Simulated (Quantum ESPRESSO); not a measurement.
Crystal: Cd2SeS.

```
Cd Se S
1.0
     4.29765    0.00000    0.00000
    -2.14883    3.72188    0.00000
     0.00000    0.00000    7.00787
Cd Se S
2 1 1
Direct
  0.33333 0.66667 0.00964
  0.00000 0.00000 0.49023
  0.33333 0.66667 0.62575
  0.00000 0.00000 0.12238
```

The cell comes from a database or a generator and needn't be the stable form of this composition.

Program: Quantum ESPRESSO 7.5. Alike in all runs: no spin polarisation; cell as given; k mesh 7 × 7 × 4; smearing fermi-dirac 0.05 eV.

Task: Order these runs on this cell by their pressure, lowest first.
A. level PBE; potentials or basis SSSP 1.3 efficiency PBE; cutoff (eV) 816
B. level PBEsol; potentials or basis GBRV 1.5 PBEsol; cutoff (eV) 612
C. level LDA; potentials or basis GBRV 1.5 LDA; cutoff (eV) 612; form of the LDA correlation PZ81

Result: C (-4.6 GPa), B (-2.7 GPa), A (-0.3 GPa).

Wall-clock times with 4 atoms in the input: PBE single point, 98 s; PBEsol band structure, 2.8 min; LDA band structure, 3 min. They ran on 2 MPI ranks of Arm Neoverse V1. Each time covers all that its run computed. The hosts were shared with other jobs.
